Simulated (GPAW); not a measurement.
# CsBr (Pm-3m) in GPAW: notebook, part 2 of 2

GPAW 26.7.0. Earlier steps stand in the parts before.

## (4) Band structure, PBE

Input file run.py:

```python
from ase import Atoms
from ase.dft.bandgap import bandgap
from ase.io import write
from ase.units import GPa
from gpaw import GPAW, PW

atoms = Atoms(['Cs', 'Br'],
              cell=[[4.32562222, 0.0, 0.0],
                    [0.0, 4.32562222, 0.0],
                    [0.0, 0.0, 4.32562222]],
              scaled_positions=[[0.0, 0.0, 0.0],
                                [0.5, 0.5, 0.5]],
              pbc=True)

calc = GPAW(mode=PW(600),
            xc='PBE',
            kpts={'size': (6, 6, 6), 'gamma': True},
            occupations={'name': 'fermi-dirac', 'width': 0.05},
            nbands=16,
            convergence={'density': 1e-05, 'energy': 1e-05},
            maxiter=150,
            txt='gpaw.txt')
atoms.calc = calc
energy = atoms.get_potential_energy()
forces = atoms.get_forces()
stress = atoms.get_stress()
calc.write('gs.gpw')
write('result.traj', atoms)
print(f'Energy: {energy:.6f} eV')
print('Forces (eV/A):')
print(forces.round(4))
print('Stress (GPa):', (stress / GPa).round(3))
print('Fermi level:', round(calc.get_fermi_level(), 4), 'eV')
print(f'Gap: {bandgap(calc)[0]:.4f} eV, direct: {bandgap(calc, direct=True)[0]:.4f} eV')

path = atoms.cell.bandpath('GXMGRX,MR', npoints=60, eps=1e-4)
bs_calc = calc.fixed_density(kpts=path, symmetry='off', nbands=31,
                             convergence={'bands': 'CBM+6.0', 'eigenstates': 1e-6}, txt='bands.txt')
bs = bs_calc.band_structure()
bs.write('bs.json')
print(f'Gap on the path: {bandgap(bs_calc)[0]:.4f} eV')
```

Potentials or basis: GPAW PAW data sets (gpaw-data 1.2.1), pw.

Run with:

```console
> OMP_NUM_THREADS=1 python run.py
```

gpaw.txt:

```text
__  _  _
 | _ |_)|_||  |
 |__||  | ||/\| - 26.7.0

Input parameters:
  mode=PW(ecut=600.0),
  convergence={'density': 1e-05, 'energy': 1e-05},
  kpts=MonkhorstPack(size=(6, 6, 6), gamma=True),
  maxiter=150,
  nbands=16,
  occupations=Occupations(name='fermi-dirac', width=0.05),
  xc=XC(name='PBE')

Diagonalizing LCAO Hamiltonian
Converting LCAO to pw mode
    .----------.
   /|          |
  / |          |
 *  |          |
 |  |   Br     |
 |  .----------.
 | /          /
 |/          /
 Cs---------*

Atoms  # Å, Bohr magnetons
|   | symbol |        x |        y |        z |    initial magnetic moments |
|---|--------|----------|----------|----------|-----------------------------|
| 0 |     Cs | 0.000000 | 0.000000 | 0.000000 | ( 0.0000,  0.0000,  0.0000) |
| 1 |     Br | 2.162811 | 2.162811 | 2.162811 | ( 0.0000,  0.0000,  0.0000) |

Unit cell  # Å
| periodic |        x |        y |        z |  lengths |    angles |
|----------|----------|----------|----------|----------|-----------|
|      yes | 4.325622 | 0.000000 | 0.000000 | 4.325622 | 90.000000 |
|      yes | 0.000000 | 4.325622 | 0.000000 | 4.325622 | 90.000000 |
|      yes | 0.000000 | 0.000000 | 4.325622 | 4.325622 | 90.000000 |

Number of symmetries: 48
Symmetry operations  # r_c * U_cc + t_c -> r_c
|    | kind |            matrix            |
|----|------|------------------------------|
|  0 |  E   |  1, 0, 0,  0, 1, 0,  0, 0, 1 |
|  1 |  σ   |  1, 0, 0,  0, 1, 0,  0, 0,-1 |
|  2 |  σ   |  1, 0, 0,  0, 0, 1,  0, 1, 0 |
|  3 |  C4  |  1, 0, 0,  0, 0, 1,  0,-1, 0 |
[... 171 lines left out ...]
- Maximum [total energy] change in last 3 cyles: 1e-05 eV / valence electron
- Maximum integral of absolute [eigenst]ate change: 4e-08 eV^2 / valence electron
maximum number of iterations: 150

SCF iterations
|iter     | |      energy | eigst |  dens |
|---------|-|-------------|-------|-------|
|iter:   1| |   -6.338126 | -1.02 |       |
|iter:   2| |   -6.273046 | -3.13 | -1.24 |
|iter:   3| |   -5.980603 | -2.14 | -1.28 |
|iter:   4| |   -5.977010 | -3.71 | -1.75 |
|iter:   5| |   -5.977421 | -4.38 | -2.16 |
|iter:   6| |   -5.977539 | -5.13 | -2.78 |
|iter:   7| |   -5.977550c| -6.29 | -3.40 |
|iter:   8| |   -5.977550c| -7.49c| -4.06 |
|iter:   9| |   -5.977550c| -7.88c| -5.02c|

Converged in 9 steps
Energy contributions relative to reference atoms: (reference = -282702.324215)

Energy contributions:
  Kinetic:           8.024184
  Coulomb:          -7.374362
  Zero:             -0.039007
  External:          0.000000
  Xc:               -6.588366
  Entropy:          -0.000000
  Spinorbit:         0.000000
  ----------------------------
  Free energy:      -5.977550
  Extrapolated:     -5.977550

dipole moment: (-24.327494, -24.327494, -24.327494)  # |e|*Ang

Fermi level: 3.891
Eigenvalues  # (at kpt = [0.000, 0.000, 0.000])
| band index |      eig [eV] | occ [0-2] |
|------------|---------------|-----------|
|          0 |       -17.727 |     2.000 |
|          1 |       -10.257 |     2.000 |
|          2 |        -4.361 |     2.000 |
|          3 |        -4.361 |     2.000 |
|          4 |        -4.361 |     2.000 |
|          5 |         2.057 |     2.000 |
[... 8 lines left out ...]
|         14 |        14.074 |     0.000 |
|         15 |        14.076 |     0.000 |

Gap: 4.420 eV
Transition (v -> c):
  (s=0, k=16, n=7, [0.50, 0.50, 0.00]) -> (s=0, k=0, n=8, [0.00, 0.00, 0.00])
Direct/indirect transitions are different
Direct gap: 4.429 eV
Transition at: (s=0, k=0, n=7, [0.00, 0.00, 0.00])

Forces  # eV/Ang
|       x |       y |       z |
|---------|---------|---------|
| 0.00000 | 0.00000 | 0.00000 |  # Cs   0
| 0.00000 | 0.00000 | 0.00000 |  # Br   1

Stress tensor  # eV/Ang^3
|         x |         y |         z |
|-----------|-----------|-----------|
| -0.004033 | -0.000000 |  0.000000 |
| -0.000000 | -0.004033 |  0.000000 |
|  0.000000 |  0.000000 | -0.004033 |

# Writing to gs.gpw (mode='')
```

bands.txt:

```text
Diagonalizing LCAO Hamiltonian
Converting LCAO to pw mode
convergence criteria:
- Maximum integral of absolute [eigenst]ate change: 1e-06 eV^2 / valence electron
maximum number of iterations: 150

SCF iterations
|iter     | |      energy | eigst |  dens |
|---------|-|-------------|-------|-------|
|iter:   1| |             | -0.12 |       |
[... 65 lines left out ...]
         [0.5       , 0.5       , 0.0625    ],
         [0.5       , 0.5       , 0.125     ],
         [0.5       , 0.5       , 0.1875    ],
         [0.5       , 0.5       , 0.25      ],
         [0.5       , 0.5       , 0.3125    ],
         [0.5       , 0.5       , 0.375     ],
         [0.5       , 0.5       , 0.4375    ],
         [0.5       , 0.5       , 0.5       ]])),
  maxiter=150,
  nbands=31,
  occupations=Occupations(name='fermi-dirac', width=0.05),
  symmetry=Symmetry(point_group=False, time_reversal=False),
  xc=XC(name='PBE')
```

Run time: 40 s. Hardware: 1 thread of Arm Neoverse V2, shared host; peak memory 0.3 GiB.

What came out:

```yaml
Free_energy: -5.9776 eV
Pressure: 0.6 GPa
Band_gap_on_the_k_mesh: 4.42 eV, indirect (least direct gap 4.43 eV)
Band_gap_along_the_path: 4.42 eV, indirect (least direct gap 4.43 eV)
```

Levels at the corners of the path, in eV from the valence-band top:
| point | band 5 | band 6 | band 7 | band 8 | band 9 | band 10 | band 11 | band 12 |
| --- | --- | --- | --- | --- | --- | --- | --- | --- |
| Γ | -6.43 | -0.01 | -0.01 | -0.01 | 4.42 | 4.94 | 4.94 | 9.04 |
| X | -6.33 | -1.27 | -0.20 | -0.20 | 5.92 | 7.18 | 7.62 | 8.31 |
| M | -6.27 | -0.57 | -0.57 | 0.00 | 5.25 | 5.49 | 7.21 | 7.21 |
| Γ | -6.43 | -0.01 | -0.01 | -0.01 | 4.42 | 4.94 | 4.94 | 9.04 |
| R | -6.80 | -1.12 | -1.12 | -1.12 | 8.20 | 8.20 | 8.20 | 9.04 |
| X | -6.33 | -1.27 | -0.20 | -0.20 | 5.92 | 7.18 | 7.62 | 8.31 |
| M | -6.27 | -0.57 | -0.57 | 0.00 | 5.25 | 5.49 | 7.21 | 7.21 |
| R | -6.80 | -1.12 | -1.12 | -1.12 | 8.20 | 8.20 | 8.20 | 9.04 |

Caveat: spin-orbit coupling is left out, which moves the levels of the heavy elements. A hybrid or GW would open this gap; PBE tends to underestimate it.

## (5) Summary

| task | level | band path | band points | gap on the mesh (eV) | pressure (GPa) |
| --- | --- | --- | --- | --- | --- |
| band structure | r2SCAN | GXMGRX,MR | 60 | 5.18 | 0.0 |
| equation of state | r2SCAN | - | - | - | - |
| band structure | PBE | GXMGRX,MR | 60 | 4.42 | 0.6 |

Alike in all rows: potentials or basis GPAW PAW data sets (gpaw-data 1.2.1), pw; no spin polarisation; cell as given; k mesh 6 × 6 × 6; cutoff (eV) 600; smearing fermi-dirac 0.05 eV.

Caveats: the PAW data sets were made with another functional, which shifts forces and pressure a little (some runs); spin-orbit coupling is left out, which moves the levels of the heavy elements (some runs).

Absolute energies hang on the potentials; compare differences alone.
